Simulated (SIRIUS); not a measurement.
# TaS2 (R3m) in SIRIUS: equation of state, part 3 of 3

SIRIUS 7.12.0.

## (6) Equation of state, PBEsol, 21.16 Å³/atom (volume scaled by 1.04)

Input file sirius.json:

```json
{
  "control": {
    "processing_unit": "cpu",
    "std_evp_solver_name": "lapack",
    "gen_evp_solver_name": "lapack",
    "verbosity": 2,
    "print_forces": false,
    "ortho_rf": true,
    "use_second_variation": true,
    "rmt_max": 3.0,
    "num_bands_to_print": 24,
    "save_wf": true
  },
  "parameters": {
    "electronic_structure_method": "full_potential_lapwlo",
    "xc_functionals": ["XC_GGA_X_PBE_SOL", "XC_GGA_C_PBE_SOL"],
    "core_relativity": "dirac",
    "valence_relativity": "iora",
    "num_fv_states": 38,
    "smearing": "fermi_dirac",
    "smearing_width": 0.0018374661,
    "pw_cutoff": 20,
    "gk_cutoff": 3.82,
    "lmax_apw": 11,
    "lmax_rho": 8,
    "lmax_pot": 8,
    "num_mag_dims": 0,
    "auto_rmt": 0,
    "ngridk": [9, 9, 9],
    "shiftk": [0, 0, 0],
    "num_dft_iter": 80,
    "energy_tol": 1e-07,
    "density_tol": 1e-05,
    "use_symmetry": true
  },
  "settings": {"tol_ne": 1e-10},
  "iterative_solver": {"type": "exact"},
  "mixer": {"type": "anderson", "beta": 0.5, "max_history": 8},
  "unit_cell": {
    "lattice_vectors": [
      [3.1950990431, 1.8446912926, 12.1163413707],
      [-3.1950990431, 1.8446912926, 12.1163413707],
      [0.0, -3.6893825852, 12.1163413707]
    ],
    "atom_types": ["S", "Ta"],
    "atom_files": {"S": "S.json", "Ta": "Ta.json"},
    "atoms": {
      "S": [[0.41844593, 0.41844593, 0.41844593], [0.58180508, 0.58180508, 0.58180508]],
      "Ta": [[0.16674899, 0.16674899, 0.16674899]]
    }
  }
}
```

Input file S.json:

```json
{
  "name": "sulphur",
  "symbol": "S",
  "number": 16,
  "mass": 32.065,
  "rmin": 1e-06,
  "rmt": 2.09,
  "nrmt": 800,
  "rinf": 13.52,
  "core": "1s",
  "valence": [
    {"basis": [{"enu": 0.01, "dme": 0, "n": 0, "auto": 0}, {"enu": 0.01, "dme": 1, "n": 0, "auto": 0}]},
    {"l": 0, "n": 1, "basis": [{"enu": -0.0266, "dme": 0, "n": 0, "auto": 0}]},
    {"l": 1, "n": 2, "basis": [{"enu": 0.11, "dme": 0, "n": 0, "auto": 0}]},
    {"l": 2, "n": 3, "basis": [{"enu": 0.11, "dme": 0, "n": 0, "auto": 0}]},
    {"l": 3, "n": 4, "basis": [{"enu": 0.11, "dme": 0, "n": 0, "auto": 0}]}
  ],
  "lo": [
    {
      "l": 0,
      "basis": [{"enu": -0.0266, "dme": 0, "n": 0, "auto": 0}, {"enu": -0.0266, "dme": 1, "n": 0, "auto": 0}]
    },
    {
      "l": 0,
      "basis": [{"enu": -0.0266, "dme": 1, "n": 0, "auto": 0}, {"enu": -0.0266, "dme": 2, "n": 0, "auto": 0}]
    },
    {
      "l": 0,
      "basis": [{"enu": -7.3663, "dme": 0, "n": 2, "auto": 1}, {"enu": -7.3663, "dme": 1, "n": 2, "auto": 1}]
    },
    {
      "l": 0,
      "basis": [{"enu": -0.0266, "dme": 0, "n": 0, "auto": 0}, {"enu": 2.7206, "dme": 0, "n": 0, "auto": 0}]
    },
    {"l": 1, "basis": [{"enu": 0.11, "dme": 0, "n": 0, "auto": 0}, {"enu": 0.11, "dme": 1, "n": 0, "auto": 0}]},
    {
      "l": 1,
      "basis": [{"enu": -5.3782, "dme": 0, "n": 2, "auto": 1}, {"enu": -5.3782, "dme": 1, "n": 2, "auto": 1}]
    },
    {
      "l": 1,
      "basis": [{"enu": -5.3782, "dme": 1, "n": 2, "auto": 1}, {"enu": 0.11, "dme": 0, "n": 0, "auto": 0}]
    },
    {"l": 1, "basis": [{"enu": 0.11, "dme": 0, "n": 0, "auto": 0}, {"enu": 4.3224, "dme": 0, "n": 0, "auto": 0}]},
    {"l": 2, "basis": [{"enu": 0.11, "dme": 0, "n": 0, "auto": 0}, {"enu": 0.11, "dme": 1, "n": 0, "auto": 0}]},
    {"l": 2, "basis": [{"enu": 0.11, "dme": 1, "n": 0, "auto": 0}, {"enu": 0.11, "dme": 2, "n": 0, "auto": 0}]},
    {"l": 2, "basis": [{"enu": 0.11, "dme": 0, "n": 0, "auto": 0}, {"enu": 3.6813, "dme": 0, "n": 0, "auto": 0}]},
    {"l": 3, "basis": [{"enu": 0.11, "dme": 0, "n": 0, "auto": 0}, {"enu": 0.11, "dme": 1, "n": 0, "auto": 0}]}
  ],
  "free_atom": [... radial grid and density of the free atom, the start of the SCF ...]
}
```

Input file Ta.json:

```json
{
  "name": "tantalum",
  "symbol": "Ta",
  "number": 73,
  "mass": 180.94788,
  "rmin": 1e-06,
  "rmt": 2.41,
  "nrmt": 800,
  "rinf": 15.8,
  "core": "1s2s2p3s3p3d4s4p4d",
  "valence": [
    {"basis": [{"enu": 0.01, "dme": 0, "n": 0, "auto": 0}, {"enu": 0.01, "dme": 1, "n": 0, "auto": 0}]},
    {"l": 0, "n": 1, "basis": [{"enu": 0.11, "dme": 0, "n": 0, "auto": 0}]},
    {"l": 1, "n": 2, "basis": [{"enu": 0.11, "dme": 0, "n": 0, "auto": 0}]},
    {"l": 2, "n": 3, "basis": [{"enu": 0.11, "dme": 0, "n": 0, "auto": 0}]},
    {"l": 3, "n": 4, "basis": [{"enu": 0.11, "dme": 0, "n": 0, "auto": 0}]},
    {"l": 4, "n": 5, "basis": [{"enu": 0.11, "dme": 0, "n": 0, "auto": 0}]}
  ],
  "lo": [
    {"l": 0, "basis": [{"enu": 0.11, "dme": 0, "n": 0, "auto": 0}, {"enu": 0.11, "dme": 1, "n": 0, "auto": 0}]},
    {
      "l": 0,
      "basis": [{"enu": -2.4272, "dme": 0, "n": 5, "auto": 1}, {"enu": -2.4272, "dme": 1, "n": 5, "auto": 1}]
    },
    {
      "l": 0,
      "basis": [{"enu": -2.4272, "dme": 1, "n": 5, "auto": 1}, {"enu": 0.11, "dme": 0, "n": 0, "auto": 0}]
    },
    {"l": 0, "basis": [{"enu": 0.11, "dme": 0, "n": 0, "auto": 0}, {"enu": 2.8648, "dme": 0, "n": 0, "auto": 0}]},
    {"l": 1, "basis": [{"enu": 0.11, "dme": 0, "n": 0, "auto": 0}, {"enu": 0.11, "dme": 1, "n": 0, "auto": 0}]},
    {
      "l": 1,
      "basis": [{"enu": -1.2003, "dme": 0, "n": 5, "auto": 1}, {"enu": -1.2003, "dme": 1, "n": 5, "auto": 1}]
    },
    {
      "l": 1,
      "basis": [{"enu": -1.2003, "dme": 1, "n": 5, "auto": 1}, {"enu": 0.11, "dme": 0, "n": 0, "auto": 0}]
    },
    {"l": 1, "basis": [{"enu": 0.11, "dme": 0, "n": 0, "auto": 0}, {"enu": 3.278, "dme": 0, "n": 0, "auto": 0}]},
    {"l": 2, "basis": [{"enu": 0.11, "dme": 0, "n": 0, "auto": 0}, {"enu": 0.11, "dme": 1, "n": 0, "auto": 0}]},
    {"l": 2, "basis": [{"enu": 0.11, "dme": 1, "n": 0, "auto": 0}, {"enu": 0.11, "dme": 2, "n": 0, "auto": 0}]},
    {"l": 2, "basis": [{"enu": 0.11, "dme": 0, "n": 0, "auto": 0}, {"enu": 2.7959, "dme": 0, "n": 0, "auto": 0}]},
    {"l": 3, "basis": [{"enu": 0.11, "dme": 0, "n": 0, "auto": 0}, {"enu": 0.11, "dme": 1, "n": 0, "auto": 0}]},
    {
      "l": 3,
      "basis": [{"enu": -0.6747, "dme": 0, "n": 4, "auto": 1}, {"enu": -0.6747, "dme": 1, "n": 4, "auto": 1}]
    },
    {
      "l": 3,
      "basis": [{"enu": -0.6747, "dme": 1, "n": 4, "auto": 1}, {"enu": 0.11, "dme": 0, "n": 0, "auto": 0}]
    },
    {"l": 3, "basis": [{"enu": 0.11, "dme": 0, "n": 0, "auto": 0}, {"enu": 4.1044, "dme": 0, "n": 0, "auto": 0}]},
    {"l": 4, "basis": [{"enu": 0.11, "dme": 0, "n": 0, "auto": 0}, {"enu": 0.11, "dme": 1, "n": 0, "auto": 0}]},
    {"l": 4, "basis": [{"enu": 0.11, "dme": 0, "n": 0, "auto": 0}, {"enu": 3.4157, "dme": 0, "n": 0, "auto": 0}]}
  ],
  "free_atom": [... radial grid and density of the free atom, the start of the SCF ...]
}
```

Input file sirius_start.json:

```json
{
  "control": {
    "processing_unit": "cpu",
    "std_evp_solver_name": "lapack",
    "gen_evp_solver_name": "lapack",
    "verbosity": 1,
    "print_forces": false,
    "ortho_rf": true,
    "use_second_variation": true,
    "rmt_max": 3.0,
    "num_bands_to_print": 24,
    "save_wf": false
  },
  "parameters": {
    "electronic_structure_method": "full_potential_lapwlo",
    "xc_functionals": ["XC_LDA_X", "XC_LDA_C_PW"],
    "core_relativity": "dirac",
    "valence_relativity": "iora",
    "num_fv_states": 38,
    "smearing": "fermi_dirac",
    "smearing_width": 0.0055123983,
    "pw_cutoff": 20,
    "gk_cutoff": 3.05,
    "lmax_apw": 11,
    "lmax_rho": 8,
    "lmax_pot": 8,
    "num_mag_dims": 0,
    "auto_rmt": 0,
    "ngridk": [4, 4, 4],
    "shiftk": [0, 0, 0],
    "num_dft_iter": 30,
    "energy_tol": 0.01,
    "density_tol": 0.05,
    "use_symmetry": true
  },
  "settings": {"tol_ne": 1e-10},
  "iterative_solver": {"type": "exact"},
  "mixer": {"type": "anderson", "beta": 0.5, "max_history": 8},
  "unit_cell": {
    "lattice_vectors": [
      [3.1950990431, 1.8446912926, 12.1163413707],
      [-3.1950990431, 1.8446912926, 12.1163413707],
      [0.0, -3.6893825852, 12.1163413707]
    ],
    "atom_types": ["S", "Ta"],
    "atom_files": {"S": "S.json", "Ta": "Ta.json"},
    "atoms": {
      "S": [[0.41844593, 0.41844593, 0.41844593], [0.58180508, 0.58180508, 0.58180508]],
      "Ta": [[0.16674899, 0.16674899, 0.16674899]]
    }
  }
}
```

Potentials or basis: all-electron FP-LAPW, apw+lo standard.

The run is started by

```
$ OMP_NUM_THREADS=1 sirius.scf --input=sirius_start.json --output=start.json
$ OMP_NUM_THREADS=1 sirius.scf --input=sirius.json --output=output.json --task=1
```

Wall time 6 min (1 thread of Arm Neoverse V2, shared host); peak memory 1.1 GiB.

It converged, with:

```
Free energy                                       : -446776.3802 eV
Band gap on the k mesh                            : none (metal or under the smearing width)
All electrons inside the program's atomic spheres : Ta 70.43; S 14.20 (radii S 2.09, Ta 2.41 bohr)
```

## (7) Equation of state, PBEsol, 21.57 Å³/atom (volume scaled by 1.06)

Edit sirius.json of step 6 so:

```diff
@@ -40,5 +40,5 @@
     "lattice_vectors": [
-      [3.1950990431, 1.8446912926, 12.1163413707],
-      [-3.1950990431, 1.8446912926, 12.1163413707],
-      [0.0, -3.6893825852, 12.1163413707]
+      [3.215450541, 1.8564412355, 12.1935176003],
+      [-3.215450541, 1.8564412355, 12.1935176003],
+      [0.0, -3.712882471, 12.1935176003]
     ],
```

Input file S.json:

```json
{
  "name": "sulphur",
  "symbol": "S",
  "number": 16,
  "mass": 32.065,
  "rmin": 1e-06,
  "rmt": 2.09,
  "nrmt": 800,
  "rinf": 13.52,
  "core": "1s",
  "valence": [
    {"basis": [{"enu": 0.0, "dme": 0, "n": 0, "auto": 0}, {"enu": 0.0, "dme": 1, "n": 0, "auto": 0}]},
    {"l": 0, "n": 1, "basis": [{"enu": -0.0366, "dme": 0, "n": 0, "auto": 0}]},
    {"l": 1, "n": 2, "basis": [{"enu": 0.1, "dme": 0, "n": 0, "auto": 0}]},
    {"l": 2, "n": 3, "basis": [{"enu": 0.1, "dme": 0, "n": 0, "auto": 0}]},
    {"l": 3, "n": 4, "basis": [{"enu": 0.1, "dme": 0, "n": 0, "auto": 0}]}
  ],
  "lo": [
    {
      "l": 0,
      "basis": [{"enu": -0.0366, "dme": 0, "n": 0, "auto": 0}, {"enu": -0.0366, "dme": 1, "n": 0, "auto": 0}]
    },
    {
      "l": 0,
      "basis": [{"enu": -0.0366, "dme": 1, "n": 0, "auto": 0}, {"enu": -0.0366, "dme": 2, "n": 0, "auto": 0}]
    },
    {
      "l": 0,
      "basis": [{"enu": -7.3763, "dme": 0, "n": 2, "auto": 1}, {"enu": -7.3763, "dme": 1, "n": 2, "auto": 1}]
    },
    {
      "l": 0,
      "basis": [{"enu": -0.0366, "dme": 0, "n": 0, "auto": 0}, {"enu": 2.7106, "dme": 0, "n": 0, "auto": 0}]
    },
    {"l": 1, "basis": [{"enu": 0.1, "dme": 0, "n": 0, "auto": 0}, {"enu": 0.1, "dme": 1, "n": 0, "auto": 0}]},
    {
      "l": 1,
      "basis": [{"enu": -5.3882, "dme": 0, "n": 2, "auto": 1}, {"enu": -5.3882, "dme": 1, "n": 2, "auto": 1}]
    },
    {"l": 1, "basis": [{"enu": -5.3882, "dme": 1, "n": 2, "auto": 1}, {"enu": 0.1, "dme": 0, "n": 0, "auto": 0}]},
    {"l": 1, "basis": [{"enu": 0.1, "dme": 0, "n": 0, "auto": 0}, {"enu": 4.3124, "dme": 0, "n": 0, "auto": 0}]},
    {"l": 2, "basis": [{"enu": 0.1, "dme": 0, "n": 0, "auto": 0}, {"enu": 0.1, "dme": 1, "n": 0, "auto": 0}]},
    {"l": 2, "basis": [{"enu": 0.1, "dme": 1, "n": 0, "auto": 0}, {"enu": 0.1, "dme": 2, "n": 0, "auto": 0}]},
    {"l": 2, "basis": [{"enu": 0.1, "dme": 0, "n": 0, "auto": 0}, {"enu": 3.6713, "dme": 0, "n": 0, "auto": 0}]},
    {"l": 3, "basis": [{"enu": 0.1, "dme": 0, "n": 0, "auto": 0}, {"enu": 0.1, "dme": 1, "n": 0, "auto": 0}]}
  ],
  "free_atom": [... radial grid and density of the free atom, the start of the SCF ...]
}
```

Input file Ta.json:

```json
{
  "name": "tantalum",
  "symbol": "Ta",
  "number": 73,
  "mass": 180.94788,
  "rmin": 1e-06,
  "rmt": 2.41,
  "nrmt": 800,
  "rinf": 15.8,
  "core": "1s2s2p3s3p3d4s4p4d",
  "valence": [
    {"basis": [{"enu": 0.0, "dme": 0, "n": 0, "auto": 0}, {"enu": 0.0, "dme": 1, "n": 0, "auto": 0}]},
    {"l": 0, "n": 1, "basis": [{"enu": 0.1, "dme": 0, "n": 0, "auto": 0}]},
    {"l": 1, "n": 2, "basis": [{"enu": 0.1, "dme": 0, "n": 0, "auto": 0}]},
    {"l": 2, "n": 3, "basis": [{"enu": 0.1, "dme": 0, "n": 0, "auto": 0}]},
    {"l": 3, "n": 4, "basis": [{"enu": 0.1, "dme": 0, "n": 0, "auto": 0}]},
    {"l": 4, "n": 5, "basis": [{"enu": 0.1, "dme": 0, "n": 0, "auto": 0}]}
  ],
  "lo": [
    {"l": 0, "basis": [{"enu": 0.1, "dme": 0, "n": 0, "auto": 0}, {"enu": 0.1, "dme": 1, "n": 0, "auto": 0}]},
    {
      "l": 0,
      "basis": [{"enu": -2.4372, "dme": 0, "n": 5, "auto": 1}, {"enu": -2.4372, "dme": 1, "n": 5, "auto": 1}]
    },
    {"l": 0, "basis": [{"enu": -2.4372, "dme": 1, "n": 5, "auto": 1}, {"enu": 0.1, "dme": 0, "n": 0, "auto": 0}]},
    {"l": 0, "basis": [{"enu": 0.1, "dme": 0, "n": 0, "auto": 0}, {"enu": 2.8548, "dme": 0, "n": 0, "auto": 0}]},
    {"l": 1, "basis": [{"enu": 0.1, "dme": 0, "n": 0, "auto": 0}, {"enu": 0.1, "dme": 1, "n": 0, "auto": 0}]},
    {
      "l": 1,
      "basis": [{"enu": -1.2103, "dme": 0, "n": 5, "auto": 1}, {"enu": -1.2103, "dme": 1, "n": 5, "auto": 1}]
    },
    {"l": 1, "basis": [{"enu": -1.2103, "dme": 1, "n": 5, "auto": 1}, {"enu": 0.1, "dme": 0, "n": 0, "auto": 0}]},
    {"l": 1, "basis": [{"enu": 0.1, "dme": 0, "n": 0, "auto": 0}, {"enu": 3.268, "dme": 0, "n": 0, "auto": 0}]},
    {"l": 2, "basis": [{"enu": 0.1, "dme": 0, "n": 0, "auto": 0}, {"enu": 0.1, "dme": 1, "n": 0, "auto": 0}]},
    {"l": 2, "basis": [{"enu": 0.1, "dme": 1, "n": 0, "auto": 0}, {"enu": 0.1, "dme": 2, "n": 0, "auto": 0}]},
    {"l": 2, "basis": [{"enu": 0.1, "dme": 0, "n": 0, "auto": 0}, {"enu": 2.7859, "dme": 0, "n": 0, "auto": 0}]},
    {"l": 3, "basis": [{"enu": 0.1, "dme": 0, "n": 0, "auto": 0}, {"enu": 0.1, "dme": 1, "n": 0, "auto": 0}]},
    {
      "l": 3,
      "basis": [{"enu": -0.6847, "dme": 0, "n": 4, "auto": 1}, {"enu": -0.6847, "dme": 1, "n": 4, "auto": 1}]
    },
    {"l": 3, "basis": [{"enu": -0.6847, "dme": 1, "n": 4, "auto": 1}, {"enu": 0.1, "dme": 0, "n": 0, "auto": 0}]},
    {"l": 3, "basis": [{"enu": 0.1, "dme": 0, "n": 0, "auto": 0}, {"enu": 4.0944, "dme": 0, "n": 0, "auto": 0}]},
    {"l": 4, "basis": [{"enu": 0.1, "dme": 0, "n": 0, "auto": 0}, {"enu": 0.1, "dme": 1, "n": 0, "auto": 0}]},
    {"l": 4, "basis": [{"enu": 0.1, "dme": 0, "n": 0, "auto": 0}, {"enu": 3.4057, "dme": 0, "n": 0, "auto": 0}]}
  ],
  "free_atom": [... radial grid and density of the free atom, the start of the SCF ...]
}
```

Edit sirius_start.json of step 6 so:

```diff
@@ -40,5 +40,5 @@
     "lattice_vectors": [
-      [3.1950990431, 1.8446912926, 12.1163413707],
-      [-3.1950990431, 1.8446912926, 12.1163413707],
-      [0.0, -3.6893825852, 12.1163413707]
+      [3.215450541, 1.8564412355, 12.1935176003],
+      [-3.215450541, 1.8564412355, 12.1935176003],
+      [0.0, -3.712882471, 12.1935176003]
     ],
```

The run is started by

```
$ OMP_NUM_THREADS=1 sirius.scf --input=sirius_start.json --output=start.json
$ OMP_NUM_THREADS=1 sirius.scf --input=sirius.json --output=output.json --task=1
```

Run time: 6.1 min. Hardware: 1 thread of Arm Neoverse V2, shared host; peak memory 1.2 GiB.

It converged, with:

* Free energy: -446776.3195 eV
* Band gap on the k mesh: none (metal or under the smearing width)
* All electrons inside the program's atomic spheres: Ta 70.40; S 14.19 (radii S 2.09, Ta 2.41 bohr)

## (8) Equation of state, PBEsol

Potentials or basis: all-electron FP-LAPW, apw+lo standard.

No new run: the results of the series are fitted here.

What came out:

```yaml
Equilibrium_volume: 19.91 Å³/atom
Bulk_modulus_at_fixed_shape_and_positions: 131 GPa
Pressure_derivative_of_the_bulk_modulus: 4.2
```

Energy against volume, from the lowest point:
| volume (Å³/atom) | energy (meV/atom) |
| --- | --- |
| 19.130 | 13.53 |
| 19.537 | 3.02 |
| 19.944 | 0.00 |
| 20.351 | 3.76 |
| 20.758 | 13.60 |
| 21.165 | 28.90 |
| 21.572 | 49.14 |

Caveat: the cell was scaled at fixed shape and fractional positions, which overstates the stiffness of a crystal with free parameters, most of all of layers and chains.
